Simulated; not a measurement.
**MoIr: a listed cell, distorted in several ways**

Aim: see how energy, forces, stress and gap of MoIr answer to further strains and shifts, distortions that keep the symmetry, other functionals. Nothing is relaxed unless a step says so.

Method: DFT PBE, scalar-relativistic, plane waves, PAW.

1 further run of the same task is left out (set aside as unsound or not needed).

### 1 The starting structure

The structure is orthorhombic, space group Pmma (No. 51). The conventional cell has a = 4.429 Å, b = 2.752 Å, c = 4.804 Å, α = 90.00°, β = 90.00°, γ = 90.00°. Mo (site symmetry mm2) has 8 Ir at 2.73 to 2.77 Å and 4 Mo at 2.73 to 2.75 Å as nearest neighbours. Ir (site symmetry mm2) is surrounded by 8 Mo at 2.73 to 2.77 Å and 4 Ir at 2.73 to 2.75 Å.

Structure file:

```
CELL_PARAMETERS angstrom
4.42900 0.00000 0.00000
0.00000 2.75200 0.00000
0.00000 0.00000 4.80400
ATOMIC_POSITIONS crystal
Mo 0.25000 0.00000 0.16700
Mo 0.75000 0.00000 0.83300
Ir 0.25000 0.50000 0.66700
Ir 0.75000 0.50000 0.33300
```

The structure comes from the Crystallography Open Database.

### 2 Functional and cell changed: PBEsol

What differs from the listed cell: strain xx, yy, zz, yz, xz, xy = -0.7, -0.7, -0.7, +0.0, +0.0, +0.0 %.

input.yaml reads:

```yaml
crystal:
  lattice:
    - [4.39954715, 0.0, 0.0]
    - [0.0, 2.7336992, 0.0]
    - [0.0, 0.0, 4.7720534]
  atoms:
    - { symbol: Mo, position: [0.25, 0.0, 0.167] }
    - { symbol: Mo, position: [0.75, 0.0, 0.833] }
    - { symbol: Ir, position: [0.25, 0.5, 0.667] }
    - { symbol: Ir, position: [0.75, 0.5, 0.333] }
basis:
  ecutwfc: 420
kpoints:
  mp_grid: { grid: [10, 16, 10] }
hamiltonian:
  xc: pbesol
scf:
  occupations: { method: gaussian, width: 0.1 }
output:
  forces: true
  stress: true
  eigenvalues: true
```

Run with:

```bash
> dft run input.yaml --threads 1 --pin off --max-ram 1331MiB --backend cpu --events-out ev --progress --plain --runs-dir out
```

Output (excerpt; [...] marks lines left out):

```text
Warning: RAYON_NUM_THREADS=1 ignored (pool sized by the plan → 1); use --threads N
[...]
Pseudopotentials: kind: paw
Pseudopotential: Mo, paw, valence charge 14, recommended cutoff 420 eV (normal), Mo.paw
Pseudopotential: Ir, paw, valence charge 17, recommended cutoff 420 eV (normal), Ir.paw
Functional definition: PBEsol
[...]
Crystal: 4 atoms, lattice volume = 57.394 Å³
Basis set: ecut = 420 eV, 1141 PW (Γ), exchange–correlation on 60×40×64 points (8 copies of the dense FFT grid, shifted against one another)
Bands: 38, of which v1, the nominal top of the filled ones, is band 31 counted from 1 (30 counted from 0)
Symmetry: 8 space group operations
Space group: Pmma (ITA 51), of the structure as read, at distance tolerance 3.9e-5 Å
k-points: 324 of 1600
[...]
SCF iter   1: F=—  HF=-33394.355727 eV  |F-HF|=—  |Δ(HF+E_count)|=         —  Δρ=9.44e-3  dr2=3.86e-2  ethr=1.77e-3  ⟨swp⟩=5.4  Hψ=41880  notcnv=0  defer=2
[...]
SCF iter   6: F=-33394.355744 eV  HF=-33394.355744 eV  |F-HF|=1.03e-8  |Δ(HF+E_count)|=   4.87e-8  Δρ=4.77e-6  dr2=1.75e-8  ethr=1.61e-10  ⟨swp⟩=7.2  Hψ=43734  notcnv=0
[...]
SCF converged after 6 iterations
Free energy (F): -33394.355744 eV
[...]
E sigma→0 (E₀):  -33394.349582 eV
Entropy (-TS):   -0.012324 eV (-3.081 meV/atom)
Fermi energy:    23.747950 eV
[...]
--- Forces (eV/Å), atoms counted from 1 ---
  atom   1  Mo     0.00000000     0.00000000     0.19570612
  atom   2  Mo     0.00000000     0.00000000    -0.19570612
  atom   3  Ir     0.00000000     0.00000000     0.69275960
  atom   4  Ir     0.00000000     0.00000000    -0.69275960
[...]
--- Stress (GPa, compression-positive) ---
        3.794375       0.000000       0.000000
        0.000000       3.388661       0.000000
        0.000000       0.000000       4.555129
  P = ⅓ Tr σ = 3.9127 GPa (39.127 kbar)
--- Band table (eV; the first three rows and the last of 324) ---
[...]
```

It took 13 s on 1 thread of an x86-64 CPU, shared host; peak memory 0.76 GiB.

### 3 A change within a subgroup

The change: strain xx, yy, zz, yz, xz, xy = -3.1, -1.2, -2.0, +0.0, +0.2, +0.0 %; atoms moved by 0.25 Å root mean square, at most 0.35 Å.

input.yaml reads:

```yaml
crystal:
  lattice:
    - [4.29227677, 0.0, 0.01085105]
    - [0.0, 2.72026944, 0.0]
    - [0.0117698, 0.0, 4.70691116]
  atoms:
    - { symbol: Mo, position: [0.2202602129, 0.0, 0.2346904741] }
    - { symbol: Mo, position: [0.7797397871, 0.0, 0.7653095259] }
    - { symbol: Ir, position: [0.2502416006, 0.5, 0.6579168756] }
    - { symbol: Ir, position: [0.7497583994, 0.5, 0.3420831244] }
basis:
  ecutwfc: 420
kpoints:
  mp_grid: { grid: [10, 16, 10] }
hamiltonian:
  xc: pbe
scf:
  occupations: { method: gaussian, width: 0.1 }
output:
  forces: true
  stress: true
  eigenvalues: true
```

Run with:

```bash
> dft run input.yaml --threads 1 --pin off --max-ram 1331MiB --backend cpu --events-out ev --progress --plain --runs-dir out
```

Output (excerpt; [...] marks lines left out):

```text
Warning: RAYON_NUM_THREADS=1 ignored (pool sized by the plan → 1); use --threads N
[...]
[... 3 set-up lines as earlier in the session ...]
Functional definition: PBE
[...]
Crystal: 4 atoms, lattice volume = 54.958 Å³
Basis set: ecut = 420 eV, 1065 PW (Γ), exchange–correlation on 60×40×64 points (8 copies of the dense FFT grid, shifted against one another)
Bands: 38, of which v1, the nominal top of the filled ones, is band 31 counted from 1 (30 counted from 0)
Symmetry: 4 space group operations
Space group: P2/m (ITA 10), of the structure as read, at distance tolerance 3.8e-5 Å
k-points: 468 of 1600
[...]
SCF iter   1: F=—  HF=-33780.567474 eV  |F-HF|=—  |Δ(HF+E_count)|=         —  Δρ=1.28e-2  dr2=5.68e-2  ethr=1.77e-3  ⟨swp⟩=5.5  Hψ=65964  notcnv=0
[...]
SCF iter   6: F=-33780.561709 eV  HF=-33780.561709 eV  |F-HF|=1.03e-8  |Δ(HF+E_count)|=   4.05e-8  Δρ=5.32e-6  dr2=1.99e-8  ethr=1.61e-10  ⟨swp⟩=8.1  Hψ=68903  notcnv=0
[...]
SCF converged after 6 iterations
Free energy (F): -33780.561709 eV
[...]
E sigma→0 (E₀):  -33780.554686 eV
Entropy (-TS):   -0.014046 eV (-3.512 meV/atom)
Fermi energy:    25.531728 eV
[...]
--- Forces (eV/Å), atoms counted from 1 ---
  atom   1  Mo     2.74478941    -0.00000000    -8.17008909
  atom   2  Mo    -2.74478941     0.00000000     8.17008909
  atom   3  Ir     2.56187929    -0.00000000     5.01214939
  atom   4  Ir    -2.56187929     0.00000000    -5.01214939
[...]
--- Stress (GPa, compression-positive) ---
       70.066164      -0.000000      -6.383118
       -0.000000      56.152706       0.000000
       -6.383120       0.000000      65.903870
  P = ⅓ Tr σ = 64.0409 GPa (640.409 kbar)
--- Band table (eV; the first three rows and the last of 468) ---
[...]
```

It took 20 s on 1 thread of an x86-64 CPU, shared host; peak memory 0.91 GiB.

Sizes of the forces (eV/Å): Mo1 8.62, Mo2 8.62, Ir3 5.63, Ir4 5.63.

### 4 A distortion of lower symmetry

The change: strain xx, yy, zz, yz, xz, xy = -7.2, +0.3, +3.3, +0.0, +0.0, +5.2 %; atoms moved by 0.03 Å root mean square, at most 0.04 Å.

input.yaml reads:

```yaml
crystal:
  lattice:
    - [4.10918191, 0.23061803, 0.0]
    - [0.14329664, 2.75959552, 0.0]
    - [0.0, 0.0, 4.96171532]
  atoms:
    - { symbol: Mo, position: [0.25, 0.0, 0.1758241] }
    - { symbol: Mo, position: [0.75, 0.0, 0.8241759] }
    - { symbol: Ir, position: [0.25, 0.5, 0.6666391484] }
    - { symbol: Ir, position: [0.75, 0.5, 0.3333608516] }
basis:
  ecutwfc: 420
kpoints:
  mp_grid: { grid: [10, 16, 10] }
hamiltonian:
  xc: pbe
scf:
  occupations: { method: gaussian, width: 0.1 }
output:
  forces: true
  stress: true
  eigenvalues: true
```

Run with:

```bash
> dft run input.yaml --threads 1 --pin off --max-ram 1331MiB --backend cpu --events-out ev --progress --plain --runs-dir out
```

Output (excerpt; [...] marks lines left out):

```text
Warning: RAYON_NUM_THREADS=1 ignored (pool sized by the plan → 1); use --threads N
[...]
[... 4 set-up lines as earlier in the session ...]
[...]
Crystal: 4 atoms, lattice volume = 56.100 Å³
Basis set: ecut = 420 eV, 1097 PW (Γ), exchange–correlation on 60×40×72 points (8 copies of the dense FFT grid, shifted against one another)
Bands: 38, of which v1, the nominal top of the filled ones, is band 31 counted from 1 (30 counted from 0)
[... 1 set-up line as earlier in the session ...]
Space group: P2/c (ITA 13), of the structure as read, at distance tolerance 3.8e-5 Å
k-points: 492 of 1600
[...]
SCF iter   1: F=—  HF=-33782.696611 eV  |F-HF|=—  |Δ(HF+E_count)|=         —  Δρ=1.22e-2  dr2=9.62e-2  ethr=1.77e-3  ⟨swp⟩=5.3  Hψ=64370  notcnv=0
[...]
SCF iter   6: F=-33782.693070 eV  HF=-33782.693070 eV  |F-HF|=1.57e-8  |Δ(HF+E_count)|=   1.42e-7  Δρ=7.12e-6  dr2=3.30e-8  ethr=1.61e-10  ⟨swp⟩=7.6  Hψ=73020  notcnv=0
[...]
SCF converged after 6 iterations
Free energy (F): -33782.693070 eV
[...]
E sigma→0 (E₀):  -33782.684966 eV
Entropy (-TS):   -0.016208 eV (-4.052 meV/atom)
Fermi energy:    24.750513 eV
[...]
--- Forces (eV/Å), atoms counted from 1 ---
  atom   1  Mo     0.00000000     0.00000000    -1.33960875
  atom   2  Mo     0.00000000     0.00000000     1.33960875
  atom   3  Ir     0.00000000     0.00000000     0.39723034
  atom   4  Ir     0.00000000     0.00000000    -0.39723034
[...]
--- Stress (GPa, compression-positive) ---
       61.647660     -24.007631      -0.000000
      -24.007635      20.551277       0.000000
       -0.000000       0.000000      12.853285
  P = ⅓ Tr σ = 31.6841 GPa (316.841 kbar)
--- Band table (eV; the first three rows and the last of 492) ---
[...]
```

Wall time 23 s (1 thread of an x86-64 CPU, shared host); peak memory 0.94 GiB.

Sizes of the forces (eV/Å): Mo1 1.34, Mo2 1.34, Ir3 0.40, Ir4 0.40.

### 5 A change within the space group

The change: strain xx, yy, zz, yz, xz, xy = +3.3, -3.2, -2.2, +0.0, +0.0, +0.0 %; atoms moved by 0.10 Å root mean square, at most 0.11 Å.

input.yaml reads:

```yaml
crystal:
  lattice:
    - [4.57586564, 0.0, 0.0]
    - [0.0, 2.66404608, 0.0]
    - [0.0, 0.0, 4.69960908]
  atoms:
    - { symbol: Mo, position: [0.25, 0.0, 0.1895422273] }
    - { symbol: Mo, position: [0.75, 0.0, 0.8104577727] }
    - { symbol: Ir, position: [0.25, 0.5, 0.6480669973] }
    - { symbol: Ir, position: [0.75, 0.5, 0.3519330027] }
basis:
  ecutwfc: 420
kpoints:
  mp_grid: { grid: [10, 16, 10] }
hamiltonian:
  xc: pbe
scf:
  occupations: { method: gaussian, width: 0.1 }
output:
  forces: true
  stress: true
  eigenvalues: true
  populations: true
```

Run with:

```bash
> dft run input.yaml --threads 1 --pin off --max-ram 1331MiB --backend cpu --events-out ev --progress --plain --runs-dir out
```

Output (excerpt; [...] marks lines left out):

```text
Warning: RAYON_NUM_THREADS=1 ignored (pool sized by the plan → 1); use --threads N
[...]
[... 4 set-up lines as earlier in the session ...]
[...]
Crystal: 4 atoms, lattice volume = 57.290 Å³
Basis set: ecut = 420 eV, 1117 PW (Γ), exchange–correlation on 64×36×64 points (8 copies of the dense FFT grid, shifted against one another)
Bands: 38, of which v1, the nominal top of the filled ones, is band 31 counted from 1 (30 counted from 0)
[... 2 set-up lines as earlier in the session ...]
k-points: 324 of 1600
[...]
SCF iter   1: F=—  HF=-33783.076299 eV  |F-HF|=—  |Δ(HF+E_count)|=         —  Δρ=8.39e-3  dr2=2.59e-2  ethr=1.77e-3  ⟨swp⟩=5.2  Hψ=42657  notcnv=0  defer=3
[...]
SCF converged after 6 iterations
Free energy (F): -33783.079518 eV
[...]
E sigma→0 (E₀):  -33783.073096 eV
Entropy (-TS):   -0.012843 eV (-3.211 meV/atom)
Fermi energy:    23.996443 eV
[...]
--- Forces (eV/Å), atoms counted from 1 ---
  atom   1  Mo    -0.00000000     0.00000000    -2.66015105
  atom   2  Mo     0.00000000    -0.00000000     2.66015105
  atom   3  Ir     0.00000000    -0.00000000     3.30766737
  atom   4  Ir    -0.00000000     0.00000000    -3.30766737
[...]
--- Stress (GPa, compression-positive) ---
        2.468944      -0.000000      -0.000000
       -0.000000      33.831562      -0.000000
       -0.000000      -0.000000      31.821309
  P = ⅓ Tr σ = 22.7073 GPa (227.073 kbar)
--- Band table (eV; the first three rows and the last of 324) ---
[...]
--- Löwdin populations: 4 sites ---
  site symbol       q [e]
     0     Mo     14.0858
     1     Mo     14.0858
     2     Ir     16.6670
     3     Ir     16.6670
  spilling = 0.007973 (of n_electrons = 62.000000)
```

Run time: 17 s. Hardware: 1 thread of an x86-64 CPU, shared host; peak memory 0.73 GiB.

Site by site:

| atom | Löwdin electrons |
| --- | --- |
| Mo1 | 14.09 |
| Mo2 | 14.09 |
| Ir3 | 16.67 |
| Ir4 | 16.67 |

The Löwdin counts miss 0.49 of the 62 electrons, which the atomic orbitals do not span, so they are no charges.

### 6 A change within the space group

What differs from the listed cell: strain xx, yy, zz, yz, xz, xy = -5.2, +0.8, -5.2, +0.0, +0.0, +0.0 %; atoms moved by 0.15 Å root mean square, at most 0.15 Å.

input.yaml reads:

```yaml
crystal:
  lattice:
    - [4.19669895, 0.0, 0.0]
    - [0.0, 2.7730528, 0.0]
    - [0.0, 0.0, 4.55303904]
  atoms:
    - { symbol: Mo, position: [0.25, 0.0, 0.1350725238] }
    - { symbol: Mo, position: [0.75, 0.0, 0.8649274762] }
    - { symbol: Ir, position: [0.25, 0.5, 0.6975042639] }
    - { symbol: Ir, position: [0.75, 0.5, 0.3024957361] }
basis:
  ecutwfc: 420
kpoints:
  mp_grid: { grid: [10, 16, 10] }
hamiltonian:
  xc: pbe
scf:
  occupations: { method: gaussian, width: 0.1 }
output:
  forces: true
  stress: true
  eigenvalues: true
  populations: true
```

Run with:

```bash
> dft run input.yaml --threads 1 --pin off --max-ram 1331MiB --backend cpu --events-out ev --progress --plain --runs-dir out
```

Output (excerpt; [...] marks lines left out):

```text
Warning: RAYON_NUM_THREADS=1 ignored (pool sized by the plan → 1); use --threads N
[...]
[... 4 set-up lines as earlier in the session ...]
[...]
Crystal: 4 atoms, lattice volume = 52.987 Å³
Basis set: ecut = 420 eV, 1057 PW (Γ), exchange–correlation on 60×40×64 points (8 copies of the dense FFT grid, shifted against one another)
Bands: 38, of which v1, the nominal top of the filled ones, is band 31 counted from 1 (30 counted from 0)
[... 1 set-up line as earlier in the session ...]
Space group: Pmma (ITA 51), of the structure as read, at distance tolerance 3.8e-5 Å
k-points: 324 of 1600
[...]
SCF iter   1: F=—  HF=-33781.292446 eV  |F-HF|=—  |Δ(HF+E_count)|=         —  Δρ=1.36e-2  dr2=8.84e-2  ethr=1.77e-3  ⟨swp⟩=5.5  Hψ=45271  notcnv=0
[...]
SCF converged after 6 iterations
Free energy (F): -33781.283481 eV
[...]
E sigma→0 (E₀):  -33781.278017 eV
Entropy (-TS):   -0.010929 eV (-2.732 meV/atom)
Fermi energy:    26.391137 eV
[...]
--- Forces (eV/Å), atoms counted from 1 ---
  atom   1  Mo     0.00000000     0.00000000     6.62255717
  atom   2  Mo     0.00000000     0.00000000    -6.62255717
  atom   3  Ir     0.00000000     0.00000000    -5.33080021
  atom   4  Ir     0.00000000     0.00000000     5.33080021
[...]
--- Stress (GPa, compression-positive) ---
       68.637397       0.000000       0.000000
        0.000000      43.286598       0.000000
        0.000000       0.000000      87.585072
  P = ⅓ Tr σ = 66.5030 GPa (665.030 kbar)
--- Band table (eV; the first three rows and the last of 324) ---
[...]
--- Löwdin populations: 4 sites ---
  site symbol       q [e]
     0     Mo     14.1448
     1     Mo     14.1448
     2     Ir     16.6324
     3     Ir     16.6324
  spilling = 0.007187 (of n_electrons = 62.000000)
```

Wall time 16 s (1 thread of an x86-64 CPU, shared host); peak memory 0.71 GiB.

Per atom:

| atom | Löwdin electrons |
| --- | --- |
| Mo1 | 14.14 |
| Mo2 | 14.14 |
| Ir3 | 16.63 |
| Ir4 | 16.63 |

The Löwdin counts miss 0.45 of the 62 electrons, which the atomic orbitals do not span, so they are no charges.

### 7 Summary of results

```
step                                 case  energy (meV/atom)  pressure (GPa)  largest force (eV/Å)  gap on the mesh (eV)
   2  functional and cell changed: PBEsol                n/a             3.9                  0.69                  0.00
   3           a change within a subgroup               +0.0            64.0                  8.62                  0.00
   4       a distortion of lower symmetry             -532.6            31.7                  1.34                  0.00
   5      a change within the space group             -629.6            22.7                  3.31                  0.00
   6      a change within the space group             -180.8            66.5                  6.62                  0.00
```

Energies are counted from step 3, with the smearing taken to zero. Other atoms or functionals have another zero of energy (n/a). A gap of 0.00 means none on the mesh at this level.

What this shows: Among the distorted cells of the listed formula and level the largest force, 8.62 eV/Å, comes in step 3, shared by 2 atoms. The distorted cells of the listed formula and level show no gap on the mesh. The runs treat Ir without spin-orbit coupling.
